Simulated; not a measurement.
## Calculated quadrupolar parameters for Ga₅CuSe₈

The cell is a computed structure from the Materials Project (it need not be an observed phase).

Space group P-42m (No. 111); a = 5.4738, c = 11.1948 Å.

| site | Wyckoff | site symmetry | x | y | z |
| --- | --- | --- | --- | --- | --- |
| Ga1 | 4m | 2.. | 0.0000 | 0.5000 | 0.2549 |
| Ga5 | 1a | -42m | 0.0000 | 0.0000 | 0.0000 |
| Cu | 1b | -42m | 0.5000 | 0.5000 | 0.5000 |
| Se7 | 4n | ..m | 0.2645 | 0.2645 | 0.1168 |
| Se11 | 4n | ..m | 0.2411 | 0.2411 | 0.6195 |

One atom of each set is listed.

All values are calculated (DFT, PBE, plane waves and PAW, scalar-relativistic, 420 eV cutoff, Γ-centred 5×5×3 k-points, Fermi–Dirac smearing 0.02 eV), not measured.

V_zz is the principal component of the electric field gradient with the largest magnitude, η = (V_xx − V_yy)/V_zz and C_Q = eQV_zz/h.

71Ga: I = 3/2, Q = 107.0 mb; Cu-65: I = 3/2, Q = -204.0 mb. Quadrupole moments are those of Pyykkö's year-2017 table.

Problem. Give the quadrupolar parameters of the distinct sites.

Solution. 

| site | atoms | first shell | V_zz (10²¹ V/m²) | η | C_Q (MHz) |
| --- | --- | --- | --- | --- | --- |
| Ga1 | 4 | 4 Se at 2.39–2.48 Å | -4.14 | 0.62 | -10.7 |
| Ga5 | 1 | 4 Se at 2.43 Å | -0.26 | 0.00 | -0.666 |
| Cu | 1 | 4 Se at 2.41 Å | -1.61 | 0.00 | 7.95 |
| Se7 | 4 | 3 Ga at 2.43–2.48 Å | -19.12 | 0.28 | – |
| Se11 | 4 | 2 Ga at 2.39 Å, 1 Cu at 2.41 Å | -27.9 | 0.50 | – |

An axis of threefold or higher order runs through Ga5 and Cu, so V_zz lies along it and η is zero. At Se7 V_zz stands upright on the plane through its three neighbours (within 5°).

Se has no stable isotope with a ground-state quadrupole moment in the table, so no C_Q is given.

The largest force is 0.3 eV/Å, so the atoms aren't at the calculated equilibrium and relaxing them would move these values. With a gap of 0.5 eV on this mesh, small gradients can still move by 0.1 × 10²¹ V/m² or more as the k-mesh gets denser.

Timing: the run behind this (14 atoms in its input) took 98 s (wall time) on one thread of AMD EPYC 7R43 (Zen 3). The command was `dft run input.yaml --threads 1 --pin off --max-ram 2560MiB --backend cpu --events-out ev --progress --plain --runs-dir out`. The host was shared with other jobs. The program was a development build.
